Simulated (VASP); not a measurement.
Input of a VASP 6.6.1 run:

Contents of INCAR:

```
PREC = Accurate
ENCUT = 520
EDIFF = 1E-7
ISMEAR = 0
SIGMA = 0.02
LREAL = False
LASPH = True
NELM = 60
ALGO = Fast
ISIF = 3
LWAVE = False
LCHARG = False
IBRION = 2
NSW = 80
EDIFFG = -0.002
```

File KPOINTS:

```
regular mesh
0
Gamma
  9 9 6
```

POSCAR

```
GaP
1.0
    3.8417188800      0.0000000000      0.0000000000
   -1.9208594400      3.3270261500      0.0000000000
    0.0000000000      0.0000000000      6.3329327300
Ga P
2 2
Direct
    0.6666666700      0.3333333300      0.5000544900
    0.3333333300      0.6666666700      0.0000544900
    0.6666666700      0.3333333300      0.8739455100
    0.3333333300      0.6666666700      0.3739455100
```

Potentials or basis: VASP PAW LDA potentials, release 64 (Ga_d, P).

The run is started by

```console
$ cat potpaw_LDA.64/Ga_d/POTCAR potpaw_LDA.64/P/POTCAR > POTCAR
$ mpirun -np 1 vasp_std > vasp.out
```

Problem. Predict the space group after relaxing (to 0.05 Å).

Solution. P6_3mc (No. 186).

Problem. Estimate the band gap on the k mesh.

Solution. 1.30 eV, direct.

Step by step:
| step | energy change (eV) | largest force (eV/Å) | pressure (GPa) | volume (Å³) |
| --- | --- | --- | --- | --- |
| 1 | 0.0000 | 0.0085 | -2.71 | 80.94 |
| 2 | -0.0144 | 0.0213 | 1.68 | 77.00 |
| 3 | -0.0217 | 0.0096 | -0.01 | 78.42 |
| 4 | -0.0217 | 0.0102 | 0.04 | 78.38 |
| 5 | -0.0217 | 0.0014 | -0.06 | 78.42 |
| 6 | -0.0217 | 0.0037 | 0.01 | 78.41 |
| 7 | -0.0217 | 0.0016 | -0.02 | 78.42 |
| 8 | -0.0217 | 0.0030 | -0.02 | 78.42 |
| 9 | -0.0217 | 0.0001 | -0.03 | 78.40 |
| 10 | -0.0217 | 0.0033 | 0.02 | 78.38 |
| 11 | -0.0217 | 0.0007 | -0.02 | 78.40 |
| 12 | -0.0217 | 0.0022 | 0.04 | 78.39 |
| 13 | -0.0217 | 0.0003 | 0.01 | 78.39 |

Caveat: an odd mesh through Γ misses points on the zone boundary, where band edges often lie.

Cost: the LDA cell relaxation behind this (4 atoms in its input) needed 4.6 min (wall time) on one MPI rank of Intel Xeon 6975P-C (Granite Rapids). The host was shared with other jobs, which can slow a run.
